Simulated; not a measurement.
Input file:

```yaml
crystal:
  lattice:
    - [8.8578477453, 0.0, 0.0]
    - [-4.4289238726, 7.6711211703, 0.0]
    - [0.0, 0.0, 24.9904017988]
  atoms:
    - { symbol: Cl, position: [0.1666666667, 0.3333333333, 0.3201229042] }
    - { symbol: Cl, position: [0.1666666667, 0.8333333333, 0.3201229042] }
    - { symbol: Cl, position: [0.6666666667, 0.3333333333, 0.3201229042] }
    - { symbol: Cl, position: [0.6666666667, 0.8333333333, 0.3201229042] }
    - { symbol: K, position: [0.3333333333, 0.1666666667, 0.392474706] }
    - { symbol: K, position: [0.3333333333, 0.6666666667, 0.392474706] }
    - { symbol: K, position: [0.8333333333, 0.1666666667, 0.392474706] }
    - { symbol: K, position: [0.8333333333, 0.6666666667, 0.392474706] }
    - { symbol: Cl, position: [0.5, 0.5, 0.4907335078] }
    - { symbol: Cl, position: [0.5, 0.0, 0.4907335078] }
    - { symbol: Cl, position: [0.0, 0.5, 0.4907335078] }
    - { symbol: Cl, position: [0.0, 0.0, 0.4907335078] }
    - { symbol: K, position: [0.6666666667, 0.3333333333, 0.5446009656] }
    - { symbol: K, position: [0.6666666667, 0.8333333333, 0.5446009656] }
    - { symbol: K, position: [0.1666666667, 0.3333333333, 0.5446009656] }
    - { symbol: K, position: [0.1666666667, 0.8333333333, 0.5446009656] }
    - { symbol: O, position: [0.452292686, 0.9122284334, 0.6511618773] }
    - { symbol: H, position: [0.4166666667, 0.8333333333, 0.6198298481] }
    - { symbol: H, position: [0.4166666667, 0.8333333333, 0.6824979081] }
basis:
  ecutwfc: 420
kpoints:
  mp_grid: { grid: [2, 2, 1] }
hamiltonian:
  xc: pbe
  dispersion: d3bj
scf:
  occupations: { method: gaussian, width: 0.05 }
output:
  forces: true
  eigenvalues: true
  write_density: true
  write_potential: true
  elf: true
  volumetric_format: npy
relax:
  adjacent_minimum: "off"
  f_tol: 0.04
  max_steps: 100
  constraints: [{ sites: [0, 1, 2, 3, 4, 5, 6, 7] }]
efield:
  axis: 3
  dipole_correction: true
  ramp_width: 0.04
```

Command:
```bash
dft run input.yaml --threads 4 --pin off --max-ram 10240MiB --backend cpu --events-out ev --progress --plain --runs-dir out
```

Theory: DFT PBE+D3(BJ), scalar-relativistic, plane waves, PAW.

Part of what the program printed, abridged (iterations and final results):

```
SCF iter   1: F=—  HF=-21562.561962 eV  |F-HF|=—  |Δ(HF+E_count)|=         —  Δρ=4.25e-3  dr2=4.78e0  ethr=1.77e-3  p=2.013 e·Å  D=2.15e-1 V/Å  ΔV_dip=-5.36 eV  dr2_dipole=2.33e0  V_vac-E_F(+/−)=3.10/8.46 eV  ⟨swp⟩=11.0  Hψ=2044  notcnv=0  defer=29
efield: sawtooth ramp at fractional position 0.9813 (placed from the atoms, in the widest stretch of the axis that holds none; the zero of the levels goes with the place), width 0.0400; the density the first Hamiltonian is built on has a dipole p = 2.013 e·Å; the dipole correction subtracts the counter field D = 2.15e-1 V/Å, which shifts the + side's vacuum level by -5.36 eV against the − side's; the planar-averaged density in the ramp window peaks in size at 2.2e-6 e/Å³
SCF iter   2: F=—  HF=-21607.358336 eV  |F-HF|=—  |Δ(HF+E_count)|=    4.48e1  Δρ=8.96e-2  dr2=2.95e3  ethr=1.77e-3  p=4.321 e·Å  D=4.60e-1 V/Å  ΔV_dip=-11.51 eV  dr2_dipole=2.44e3  V_vac-E_F(+/−)=-2.09/9.41 eV  ⟨swp⟩=6.5  Hψ=870  notcnv=0  defer=32  recentre
SCF iter   3: F=—  HF=-21562.492824 eV  |F-HF|=—  |Δ(HF+E_count)|=    4.49e1  Δρ=3.80e-3  dr2=4.50e0  ethr=1.77e-3  p=2.028 e·Å  D=2.16e-1 V/Å  ΔV_dip=-5.40 eV  dr2_dipole=2.25e0  V_vac-E_F(+/−)=3.07/8.47 eV  ⟨swp⟩=4.5  Hψ=715  notcnv=0  defer=42
SCF iter   4: F=—  HF=-21562.350309 eV  |F-HF|=—  |Δ(HF+E_count)|=   1.43e-1  Δρ=3.66e-3  dr2=3.77e0  ethr=1.77e-3  p=2.015 e·Å  D=2.15e-1 V/Å  ΔV_dip=-5.37 eV  dr2_dipole=1.97e0  V_vac-E_F(+/−)=3.18/8.55 eV  ⟨swp⟩=1.2  Hψ=405  notcnv=0  defer=42
SCF iter   5: F=—  HF=-21562.193474 eV  |F-HF|=—  |Δ(HF+E_count)|=   1.57e-1  Δρ=1.39e-3  dr2=5.86e-1  ethr=1.77e-3  p=2.084 e·Å  D=2.22e-1 V/Å  ΔV_dip=-5.55 eV  dr2_dipole=3.65e-1  V_vac-E_F(+/−)=3.02/8.57 eV  ⟨swp⟩=1.0  Hψ=375  notcnv=0  defer=44
SCF iter   6: F=—  HF=-21562.127594 eV  |F-HF|=—  |Δ(HF+E_count)|=   6.59e-2  Δρ=8.79e-4  dr2=2.96e-1  ethr=4.31e-4  p=2.186 e·Å  D=2.33e-1 V/Å  ΔV_dip=-5.82 eV  dr2_dipole=2.05e-1  V_vac-E_F(+/−)=2.71/8.53 eV  ⟨swp⟩=2.5  Hψ=347  notcnv=0  defer=53
SCF iter   7: F=—  HF=-21562.145194 eV  |F-HF|=—  |Δ(HF+E_count)|=   1.76e-2  Δρ=4.04e-3  dr2=3.48e0  ethr=2.18e-4  p=2.220 e·Å  D=2.37e-1 V/Å  ΔV_dip=-5.91 eV  dr2_dipole=1.37e0  V_vac-E_F(+/−)=2.64/8.55 eV  ⟨swp⟩=2.8  Hψ=452  notcnv=0  defer=51  recentre
SCF iter   8: F=—  HF=-21562.202157 eV  |F-HF|=—  |Δ(HF+E_count)|=   5.70e-2  Δρ=1.55e-3  dr2=6.69e-1  ethr=2.18e-4  p=2.161 e·Å  D=2.30e-1 V/Å  ΔV_dip=-5.75 eV  dr2_dipole=3.78e-1  V_vac-E_F(+/−)=2.78/8.54 eV  ⟨swp⟩=2.2  Hψ=397  notcnv=0  defer=51
SCF iter   9: F=—  HF=-21562.146655 eV  |F-HF|=—  |Δ(HF+E_count)|=   5.55e-2  Δρ=1.29e-3  dr2=5.41e-1  ethr=2.18e-4  p=2.212 e·Å  D=2.36e-1 V/Å  ΔV_dip=-5.89 eV  dr2_dipole=3.25e-1  V_vac-E_F(+/−)=2.63/8.52 eV  ⟨swp⟩=2.0  Hψ=405  notcnv=0  defer=53
SCF iter  10: F=—  HF=-21562.177235 eV  |F-HF|=—  |Δ(HF+E_count)|=   3.06e-2  Δρ=1.74e-3  dr2=6.57e-1  ethr=2.18e-4  p=2.295 e·Å  D=2.45e-1 V/Å  ΔV_dip=-6.11 eV  dr2_dipole=3.21e-1  V_vac-E_F(+/−)=2.42/8.53 eV  ⟨swp⟩=2.2  Hψ=454  notcnv=0  defer=53
SCF iter  11: F=—  HF=-21562.142947 eV  |F-HF|=—  |Δ(HF+E_count)|=   3.43e-2  Δρ=1.51e-3  dr2=5.90e-1  ethr=2.18e-4  p=2.355 e·Å  D=2.51e-1 V/Å  ΔV_dip=-6.27 eV  dr2_dipole=2.84e-1  V_vac-E_F(+/−)=2.26/8.53 eV  ⟨swp⟩=2.5  Hψ=403  notcnv=0  defer=51
SCF iter  12: F=—  HF=-21562.119656 eV  |F-HF|=—  |Δ(HF+E_count)|=   2.33e-2  Δρ=7.23e-4  dr2=1.20e-1  ethr=2.18e-4  p=2.397 e·Å  D=2.55e-1 V/Å  ΔV_dip=-6.38 eV  dr2_dipole=5.60e-2  V_vac-E_F(+/−)=2.15/8.54 eV  ⟨swp⟩=1.0  Hψ=324  notcnv=0  defer=51
SCF iter  13: F=—  HF=-21562.123337 eV  |F-HF|=—  |Δ(HF+E_count)|=   3.68e-3  Δρ=1.55e-3  dr2=6.10e-1  ethr=8.83e-5  p=2.421 e·Å  D=2.58e-1 V/Å  ΔV_dip=-6.45 eV  dr2_dipole=2.99e-1  V_vac-E_F(+/−)=2.11/8.55 eV  ⟨swp⟩=2.0  Hψ=336  notcnv=0  defer=51  recentre
SCF iter  14: F=—  HF=-21562.133668 eV  |F-HF|=—  |Δ(HF+E_count)|=   1.03e-2  Δρ=1.49e-3  dr2=5.43e-1  ethr=8.83e-5  p=2.364 e·Å  D=2.52e-1 V/Å  ΔV_dip=-6.30 eV  dr2_dipole=2.62e-1  V_vac-E_F(+/−)=2.24/8.53 eV  ⟨swp⟩=2.0  Hψ=339  notcnv=0  defer=51
SCF iter  15: F=—  HF=-21562.118277 eV  |F-HF|=—  |Δ(HF+E_count)|=   1.54e-2  Δρ=3.13e-4  dr2=2.31e-2  ethr=8.83e-5  p=2.401 e·Å  D=2.56e-1 V/Å  ΔV_dip=-6.39 eV  dr2_dipole=1.11e-2  V_vac-E_F(+/−)=2.15/8.55 eV  ⟨swp⟩=1.0  Hψ=404  notcnv=0  defer=51
SCF iter  16: F=—  HF=-21562.118913 eV  |F-HF|=—  |Δ(HF+E_count)|=   6.37e-4  Δρ=4.64e-4  dr2=5.88e-2  ethr=1.70e-5  p=2.403 e·Å  D=2.56e-1 V/Å  ΔV_dip=-6.40 eV  dr2_dipole=2.87e-2  V_vac-E_F(+/−)=2.15/8.55 eV  ⟨swp⟩=1.8  Hψ=302  notcnv=0  defer=51
SCF iter  17: F=—  HF=-21562.118639 eV  |F-HF|=—  |Δ(HF+E_count)|=   2.75e-4  Δρ=3.12e-4  dr2=2.40e-2  ethr=1.70e-5  p=2.392 e·Å  D=2.55e-1 V/Å  ΔV_dip=-6.37 eV  dr2_dipole=1.16e-2  V_vac-E_F(+/−)=2.17/8.54 eV  ⟨swp⟩=1.0  Hψ=297  notcnv=0  defer=51
SCF iter  18: F=—  HF=-21562.118407 eV  |F-HF|=—  |Δ(HF+E_count)|=   2.32e-4  Δρ=1.13e-4  dr2=2.72e-3  ethr=1.70e-5  p=2.395 e·Å  D=2.55e-1 V/Å  ΔV_dip=-6.38 eV  dr2_dipole=1.28e-3  V_vac-E_F(+/−)=2.16/8.54 eV  ⟨swp⟩=1.0  Hψ=307  notcnv=0  defer=51
SCF iter  19: F=—  HF=-21562.118361 eV  |F-HF|=—  |Δ(HF+E_count)|=   4.64e-5  Δρ=5.53e-5  dr2=6.77e-4  ethr=2.00e-6  p=2.396 e·Å  D=2.55e-1 V/Å  ΔV_dip=-6.38 eV  dr2_dipole=3.02e-4  V_vac-E_F(+/−)=2.16/8.54 eV  ⟨swp⟩=2.0  Hψ=418  notcnv=0  defer=51
SCF iter  20: F=—  HF=-21562.118369 eV  |F-HF|=—  |Δ(HF+E_count)|=   7.86e-6  Δρ=6.17e-5  dr2=9.66e-4  ethr=4.98e-7  p=2.397 e·Å  D=2.55e-1 V/Å  ΔV_dip=-6.38 eV  dr2_dipole=4.36e-4  V_vac-E_F(+/−)=2.16/8.54 eV  ⟨swp⟩=1.5  Hψ=329  notcnv=0  defer=51
SCF iter  21: F=—  HF=-21562.118386 eV  |F-HF|=—  |Δ(HF+E_count)|=   1.74e-5  Δρ=9.31e-5  dr2=2.24e-3  ethr=4.98e-7  p=2.396 e·Å  D=2.55e-1 V/Å  ΔV_dip=-6.38 eV  dr2_dipole=1.04e-3  V_vac-E_F(+/−)=2.16/8.54 eV  ⟨swp⟩=1.0  Hψ=297  notcnv=0  defer=51  recentre
SCF iter  22: F=-21562.118341 eV  HF=-21562.118362 eV  |F-HF|=2.13e-5  |Δ(HF+E_count)|=   2.41e-5  Δρ=1.91e-5  dr2=2.03e-5  ethr=2.94e-8  p=2.397 e·Å  D=2.55e-1 V/Å  ΔV_dip=-6.38 eV  dr2_dipole=9.93e-6  V_vac-E_F(+/−)=2.16/8.54 eV  ⟨swp⟩=27.2  Hψ=3873  notcnv=0
SCF 1 converged in 22 iterations: F = -21562.118341 eV  dr2 = 2.03e-5
relax step   1: F+E_penalty+E_count = -21562.11834073 eV  Δ(F+E_penalty+E_count) = +0.000e0 eV  max|allowed force component| = 5.734e-1 eV/Å  Δτ_max = 0.0000 Å  (22 SCF iters, dr2 threshold 4.00e-5 eV, accepted)
Initial density: handed on by an earlier stage of this run
Initial wavefunctions: those handed on with the density
SCF iter   1: F=—  HF=-21562.204862 eV  |F-HF|=—  |Δ(HF+E_count)|=         —  Δρ=6.37e-3  dr2=1.10e0  ethr=8.14e-4  p=2.397 e·Å  D=2.55e-1 V/Å  ΔV_dip=-6.38 eV  dr2_dipole=3.59e-1  V_vac-E_F(+/−)=2.17/8.56 eV  ⟨swp⟩=1.0  Hψ=1315  notcnv=0  defer=40
   ...
SCF iter   2: F=—  HF=-21562.498375 eV  |F-HF|=—  |Δ(HF+E_count)|=   4.31e-4  Δρ=2.29e-4  dr2=5.75e-4  ethr=7.00e-6  p=2.379 e·Å  D=2.53e-1 V/Å  ΔV_dip=-6.33 eV  dr2_dipole=3.94e-6  V_vac-E_F(+/−)=2.22/8.55 eV  ⟨swp⟩=3.0  Hψ=675  notcnv=0  defer=49
SCF iter   3: F=—  HF=-21562.498433 eV  |F-HF|=—  |Δ(HF+E_count)|=   5.80e-5  Δρ=9.25e-5  dr2=1.96e-4  ethr=4.22e-7  p=2.379 e·Å  D=2.53e-1 V/Å  ΔV_dip=-6.33 eV  dr2_dipole=2.47e-6  V_vac-E_F(+/−)=2.22/8.55 eV  ⟨swp⟩=3.0  Hψ=574  notcnv=0  defer=49
SCF iter   4: F=—  HF=-21562.498378 eV  |F-HF|=—  |Δ(HF+E_count)|=   5.57e-5  Δρ=3.14e-5  dr2=3.56e-5  ethr=1.44e-7  p=2.379 e·Å  D=2.53e-1 V/Å  ΔV_dip=-6.33 eV  dr2_dipole=1.02e-5  V_vac-E_F(+/−)=2.22/8.55 eV  ⟨swp⟩=2.0  Hψ=509  notcnv=0  defer=49
SCF iter   5: F=—  HF=-21562.498383 eV  |F-HF|=—  |Δ(HF+E_count)|=   5.09e-6  Δρ=1.58e-5  dr2=1.31e-5  ethr=7.30e-9  p=2.379 e·Å  D=2.53e-1 V/Å  ΔV_dip=-6.33 eV  dr2_dipole=4.75e-6  V_vac-E_F(+/−)=2.22/8.55 eV  ⟨swp⟩=20.0  Hψ=3274  notcnv=0
SCF iter   6: F=-21562.498385 eV  HF=-21562.498390 eV  |F-HF|=4.44e-6  |Δ(HF+E_count)|=   7.08e-6  Δρ=9.91e-6  dr2=6.59e-6  ethr=7.30e-9  p=2.379 e·Å  D=2.53e-1 V/Å  ΔV_dip=-6.33 eV  dr2_dipole=2.59e-6  V_vac-E_F(+/−)=2.22/8.55 eV  ⟨swp⟩=15.5  Hψ=2987  notcnv=0
SCF 15 converged in 6 iterations: F = -21562.498385 eV  dr2 = 6.59e-6
relax step  15: F+E_penalty+E_count = -21562.49838525 eV  Δ(F+E_penalty+E_count) = -7.590e-4 eV  max|allowed force component| = 7.942e-2 eV/Å  Δτ_max = 0.0266 Å  (6 SCF iters, dr2 threshold 9.92e-6 eV, accepted)
SCF iter   1: F=—  HF=-21562.498725 eV  |F-HF|=—  |Δ(HF+E_count)|=         —  Δρ=6.68e-4  dr2=2.85e-3  ethr=6.29e-5  p=2.379 e·Å  D=2.53e-1 V/Å  ΔV_dip=-6.33 eV  dr2_dipole=2.71e-6  V_vac-E_F(+/−)=2.22/8.55 eV  ⟨swp⟩=3.0  Hψ=832  notcnv=0  defer=49
efield: sawtooth ramp at fractional position 0.9813 (handed on by an earlier solve), width 0.0400; the density the first Hamiltonian is built on has a dipole p = 2.379 e·Å; the dipole correction subtracts the counter field D = 2.53e-1 V/Å, which shifts the + side's vacuum level by -6.33 eV against the − side's; the planar-averaged density in the ramp window peaks in size at 3.6e-7 e/Å³
SCF iter   2: F=—  HF=-21562.498443 eV  |F-HF|=—  |Δ(HF+E_count)|=   2.82e-4  Δρ=1.99e-4  dr2=4.49e-4  ethr=2.09e-6  p=2.379 e·Å  D=2.53e-1 V/Å  ΔV_dip=-6.33 eV  dr2_dipole=6.26e-9  V_vac-E_F(+/−)=2.22/8.55 eV  ⟨swp⟩=3.0  Hψ=679  notcnv=0  defer=49
SCF iter   3: F=—  HF=-21562.498409 eV  |F-HF|=—  |Δ(HF+E_count)|=   3.38e-5  Δρ=4.45e-5  dr2=4.32e-5  ethr=3.30e-7  p=2.379 e·Å  D=2.54e-1 V/Å  ΔV_dip=-6.34 eV  dr2_dipole=2.64e-6  V_vac-E_F(+/−)=2.21/8.55 eV  ⟨swp⟩=3.0  Hψ=600  notcnv=0  defer=49
SCF iter   4: F=—  HF=-21562.498640 eV  |F-HF|=—  |Δ(HF+E_count)|=   2.31e-4  Δρ=2.12e-5  dr2=9.34e-6  ethr=3.18e-8  p=2.379 e·Å  D=2.54e-1 V/Å  ΔV_dip=-6.34 eV  dr2_dipole=4.10e-7  V_vac-E_F(+/−)=2.21/8.55 eV  ⟨swp⟩=2.2  Hψ=519  notcnv=0  defer=49
SCF iter   5: F=—  HF=-21562.498641 eV  |F-HF|=—  |Δ(HF+E_count)|=   1.32e-6  Δρ=1.17e-5  dr2=3.52e-6  ethr=6.87e-9  p=2.379 e·Å  D=2.54e-1 V/Å  ΔV_dip=-6.34 eV  dr2_dipole=8.63e-7  V_vac-E_F(+/−)=2.21/8.55 eV  ⟨swp⟩=2.2  Hψ=485  notcnv=0  defer=49
SCF iter   6: F=—  HF=-21562.498644 eV  |F-HF|=—  |Δ(HF+E_count)|=   2.27e-6  Δρ=9.10e-6  dr2=2.48e-6  ethr=2.59e-9  p=2.379 e·Å  D=2.54e-1 V/Å  ΔV_dip=-6.34 eV  dr2_dipole=7.81e-7  V_vac-E_F(+/−)=2.21/8.55 eV  ⟨swp⟩=2.0  Hψ=423  notcnv=0  defer=49
SCF iter   7: F=—  HF=-21562.498645 eV  |F-HF|=—  |Δ(HF+E_count)|=   1.24e-6  Δρ=3.79e-6  dr2=1.09e-6  ethr=1.82e-9  p=2.379 e·Å  D=2.54e-1 V/Å  ΔV_dip=-6.34 eV  dr2_dipole=4.94e-7  V_vac-E_F(+/−)=2.21/8.55 eV  ⟨swp⟩=2.0  Hψ=378  notcnv=0  defer=49
SCF iter   8: F=—  HF=-21562.498645 eV  |F-HF|=—  |Δ(HF+E_count)|=   4.20e-7  Δρ=3.70e-6  dr2=5.21e-7  ethr=8.02e-10  p=2.379 e·Å  D=2.54e-1 V/Å  ΔV_dip=-6.34 eV  dr2_dipole=1.59e-7  V_vac-E_F(+/−)=2.21/8.55 eV  ⟨swp⟩=2.0  Hψ=397  notcnv=0  defer=49
SCF iter   9: F=-21562.498645 eV  HF=-21562.498645 eV  |F-HF|=2.03e-7  |Δ(HF+E_count)|=   2.02e-7  Δρ=1.67e-6  dr2=5.19e-8  ethr=7.35e-11  p=2.379 e·Å  D=2.54e-1 V/Å  ΔV_dip=-6.34 eV  dr2_dipole=7.81e-9  V_vac-E_F(+/−)=2.21/8.55 eV  ⟨swp⟩=17.2  Hψ=2905  notcnv=0
SCF 16 converged in 9 iterations: F = -21562.498645 eV  dr2 = 5.19e-8
relax step  16: F+E_penalty+E_count = -21562.49864538 eV  Δ(F+E_penalty+E_count) = -2.601e-4 eV  max|allowed force component| = 2.141e-2 eV/Å  Δτ_max = 0.0221 Å  (9 SCF iters, accepted)
WARN: The output density's exchange-correlation potential varies sharply where the density is thin. Do not read a vacuum level from v_tot or v_xc, or from such a field of the output density. On a cell that repeats whose density bears no net charge and no dipole along the vacuum's axis use v_es (v_loc + v_h of the components); under efield.dipole_correction with no amplitude use v_es + v_field, which holds any external_charges[].barrier, or the levels of the report's work_function block, which leave it out; under a non-zero efield.amplitude the vacuum is tilted and has no level; on a cell that repeats and bears such a dipole with no correction it is tilted too, and efield.dipole_correction wi ...
SCF converged after 9 iterations
Free energy (F): -21562.498645 eV
Harris-Foulkes:  -21562.498645 eV  (|F-HF|=2.03e-7)
Internal energy: -21562.462345 eV  (E = F + TS)
E sigma→0 (E₀):  -21562.480495 eV
Entropy (-TS):   -0.036301 eV (-1.911 meV/atom)
Fermi energy:    -2.264017 eV
Dipole field:    D = 0.253595 V/Å  (p = 2.379792 e·Å, saw-weighted, corrected)
Work function:   Φ+ = 2.2132 eV   Φ− = 8.5506 eV
Levels:          The Fermi level and band energies are counted from a zero that moves with the ramp; work functions are not
--- Per-component energies (eV) ---
  E_band       = -1880.569130
  E_kinetic    = 3523.351112
  E_local      = -53581.357381  (includes V_loc(G=0)·N_el)
  E_nonlocal   = 380.680060
  E_hartree    = 25204.227937
  E_xc         = -2029.699039
  E_vxc        = -2411.450835  (∫ρ·V_xc dr)
  E_paw        = -11688.183563  (= ΣΔE_a)
  E_vpaw       = -242.933893  (= ΣTr[D̂ρ^β])
  E_aug_tail   = 0.000727  (compensation charges beyond the density's cutoff)
  E_efield     = 0.301752  (sawtooth field / dipole correction)
  E_vefield    = 42.702970  (∫n·V_field dr)
  E_ewald      = 16630.313223
  E_disp       = -2.097172  (pairwise vdW)
  E_smearing   = -0.036301  (= −TS)
--- Forces (eV/Å), atoms counted from 1 ---
  atom   1  Cl    -0.00674372    -0.01038238     0.93060500
  atom   2  Cl    -0.01707300    -0.00540065     0.92793316
  atom   3  Cl     0.00693842     0.01241331     0.92808111
  atom   4  Cl     0.01755322     0.00377321     0.92959517
  atom   5  K      0.00162117    -0.00239120    -0.93328133
  atom   6  K     -0.00194007     0.00315581    -0.93591327
  atom   7  K     -0.00573679     0.00340261    -0.93077273
  atom   8  K     -0.00007136     0.00526032    -0.91569350
  atom   9  Cl     0.00038560     0.00111452     0.00025628
  atom  10  Cl    -0.00172033    -0.00176281     0.00087239
  atom  11  Cl     0.00034185    -0.00240680    -0.00426802
  atom  12  Cl     0.00306527    -0.00430894     0.00631316
  atom  13  K     -0.00441255    -0.00091862     0.00015492
  atom  14  K      0.00875857     0.00059715    -0.00273659
  atom  15  K      0.00465726    -0.00806710     0.00042455
  atom  16  K     -0.00884325     0.01055322    -0.00290336
  atom  17  O     -0.00239613     0.00459505    -0.00570657
  atom  18  H      0.00570987    -0.02140970     0.00730580
  atom  19  H     -0.00011571     0.01217159    -0.00038219
--- Band table (eV) ---
  k-point 0: bands = ["-33.9184", "-33.8893", "-33.7008", "-33.6684", "-31.3630", "-31.3318", "-31.2973", "-31.2812", "-25.9512", "-18.3964", "-18.3613", "-18.3130", "-18.2359", "-17.4521", "-17.4076", "-17.3766", "-17.3665", "-17.3043", "-17.2900", "-17.2271", "-17.1671", "-17.0476", "-16.9596", "-16.9275", "-16.9048", "-15.0355", "-15.0206", "-15.0008", "-14.9629", "-14.8355", "-14.8272", "-14.8155", "-14.8026", "-14.7942", "-14.7793", "-14.7731", "-14.7575", "-14.1205", "-14.0792", "-14.0761", "-14.0730", "-13.7164", "-10.4281", "-8.2621", "-6.6957", "-6.6696", "-6.6478", "-6.5364", "-6.3112", "-6.2800", "-6.2302", "-6.2079", "-6.1901", "-6.1690", "-6.1347", "-6.1087", "-2.8698", "-2.8686 ...
  k-point 1: bands = ["-33.9184", "-33.8892", "-33.7008", "-33.6685", "-31.3629", "-31.3318", "-31.2972", "-31.2814", "-25.9512", "-18.3893", "-18.3359", "-18.3062", "-18.2556", "-17.4497", "-17.4100", "-17.4051", "-17.3853", "-17.3297", "-17.3128", "-17.2284", "-17.1671", "-16.9980", "-16.9419", "-16.9358", "-16.8862", "-15.0085", "-15.0078", "-14.9814", "-14.9711", "-14.8519", "-14.8424", "-14.8221", "-14.8043", "-14.7912", "-14.7879", "-14.7769", "-14.7748", "-14.0944", "-14.0942", "-14.0729", "-14.0724", "-13.7165", "-10.4284", "-8.2619", "-6.5932", "-6.5206", "-6.4836", "-6.4294", "-6.4044", "-6.3685", "-6.3367", "-6.2964", "-6.2809", "-6.2299", "-6.1852", "-6.1232", "-2.7544", "-2.7538 ...
  k-point 2: bands = ["-33.9183", "-33.8894", "-33.7006", "-33.6686", "-31.3629", "-31.3317", "-31.2975", "-31.2813", "-25.9511", "-18.3863", "-18.3430", "-18.2966", "-18.2593", "-17.4526", "-17.4488", "-17.3844", "-17.3716", "-17.3127", "-17.2900", "-17.2270", "-17.2197", "-16.9845", "-16.9757", "-16.9148", "-16.8695", "-15.0206", "-14.9923", "-14.9869", "-14.9709", "-14.8421", "-14.8278", "-14.8266", "-14.8172", "-14.8002", "-14.7983", "-14.7771", "-14.7601", "-14.0964", "-14.0917", "-14.0753", "-14.0707", "-13.7164", "-10.4297", "-8.2601", "-6.5742", "-6.5352", "-6.5072", "-6.4328", "-6.4084", "-6.3710", "-6.3581", "-6.2876", "-6.2556", "-6.2158", "-6.1712", "-6.1349", "-2.7550", "-2.7529 ...
  k-point 3: bands = ["-33.9183", "-33.8894", "-33.7006", "-33.6686", "-31.3629", "-31.3318", "-31.2973", "-31.2814", "-25.9511", "-18.3835", "-18.3490", "-18.2934", "-18.2589", "-17.4533", "-17.4479", "-17.3824", "-17.3743", "-17.3047", "-17.2981", "-17.2290", "-17.2180", "-16.9911", "-16.9701", "-16.9101", "-16.8726", "-15.0131", "-15.0025", "-14.9821", "-14.9722", "-14.8475", "-14.8466", "-14.8194", "-14.8042", "-14.7988", "-14.7845", "-14.7773", "-14.7718", "-14.0952", "-14.0935", "-14.0736", "-14.0719", "-13.7164", "-10.4297", "-8.2601", "-6.5601", "-6.5537", "-6.4684", "-6.4497", "-6.4085", "-6.3927", "-6.3328", "-6.2733", "-6.2725", "-6.2443", "-6.1599", "-6.1378", "-2.7547", "-2.7536 ...
--- Relaxed structure (16 steps of the walk, 15 accepted, 0 SCFs on fresh bases) ---
  F+E_penalty+E_count = -21562.49864538 eV   max|allowed force component| = 2.141e-2 eV/Å
  atoms:
    - { symbol: Cl, position: [0.16666666, 0.33333333, 0.32012290] }
    - { symbol: Cl, position: [0.16666666, 0.8333333333, 0.32012290] }
    - { symbol: Cl, position: [0.66666666, 0.33333333, 0.32012290] }
    - { symbol: Cl, position: [0.66666666, 0.8333333333, 0.32012290] }
    - { symbol: K, position: [0.33333333, 0.16666666, 0.392474706] }
    - { symbol: K, position: [0.3333333333, 0.6666666667, 0.392474706] }
    - { symbol: K, position: [0.8333333333, 0.16666666, 0.392474706] }
    - { symbol: K, position: [0.83333333, 0.6666666667, 0.392474706] }
    - { symbol: Cl, position: [0.49609099, 0.50393858, 0.48672927] }
    - { symbol: Cl, position: [0.50359896, 0.01041829, 0.48274013] }
    - { symbol: Cl, position: [0.00315148, 0.49186841, 0.49352288] }
    - { symbol: Cl, position: [-0.00064630, -0.01428703, 0.50131728] }
    - { symbol: K, position: [0.66093115, 0.33619752, 0.54110045] }
    - { symbol: K, position: [0.64852586, 0.83364170, 0.54431591] }
    - { symbol: K, position: [0.17503730, 0.33042704, 0.54773609] }
    - { symbol: K, position: [0.18851133, 0.82660795, 0.54756510] }
    - { symbol: O, position: [0.41092972, 0.80209378, 0.62721761] }
    - { symbol: H, position: [0.38551615, 0.70944668, 0.65336297] }
    - { symbol: H, position: [0.44762052, 0.90673143, 0.64941073] }
```

The relaxation met its thresholds.

Time: 4.5 min on 4 threads of Arm Neoverse V1, on a shared host, peak memory 3.1 GiB.